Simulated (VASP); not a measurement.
ScS:

```
CELL_PARAMETERS angstrom
0.00000 2.60896 2.60896
2.60896 0.00000 2.60896
2.60896 2.60896 0.00000
ATOMIC_POSITIONS crystal
Sc 0.50000 0.50000 0.50000
S 0.00000 0.00000 0.00000
```

| Quantity | Value |
| --- | --- |
| Program | VASP 6.6.1 |
| Task | relaxation of cell and atoms |
| Functional | PBE |
| Dispersion | D3(BJ) |
| Potentials or basis | VASP PAW PBE potentials, release 64 (Sc_sv, S) |
| Cutoff | 600 eV |
| k mesh | 14 × 14 × 14 |
| Occupations | gaussian, width 0.1 eV |
| Spin | no spin polarisation |

At the start: pressure -3.8 GPa; volume 17.76 Å³/atom.

**Question.** How do energy, volume and symmetry change on relaxing?

**Answer.** Over 3 steps the energy falls by 7.9 meV/atom and the volume is 17.11 Å³/atom (-3.7 %); space group Fm-3m (No. 225, to 0.05 Å).

The path:
| step | energy change (eV) | largest force (eV/Å) | pressure (GPa) | volume (Å³) |
| --- | --- | --- | --- | --- |
| 1 | 0.0000 | 0.0000 | -3.76 | 35.52 |
| 2 | -0.0093 | 0.0000 | 2.72 | 33.42 |
| 3 | -0.0158 | 0.0000 | -0.03 | 34.21 |

Final structure:
```xyz
2
Lattice="0.0000 2.5767 2.5767 2.5767 0.0000 2.5767 2.5767 2.5767 0.0000" Properties=species:S:1:pos:R:3 pbc="T T T"
Sc    2.5767    2.5767    2.5767
S     0.0000    0.0000    0.0000
```

Caveat: pairwise dispersion overbinds metals, which lowers pressure and volume.

Cost: the PBE+D3(BJ) cell relaxation behind this (2 atoms in its input) took 2.5 min (wall time) on one MPI rank of Intel Xeon Platinum 8488C (Sapphire Rapids). Command: `mpirun -np 1 vasp_std > vasp.out`. The host was shared with other jobs.
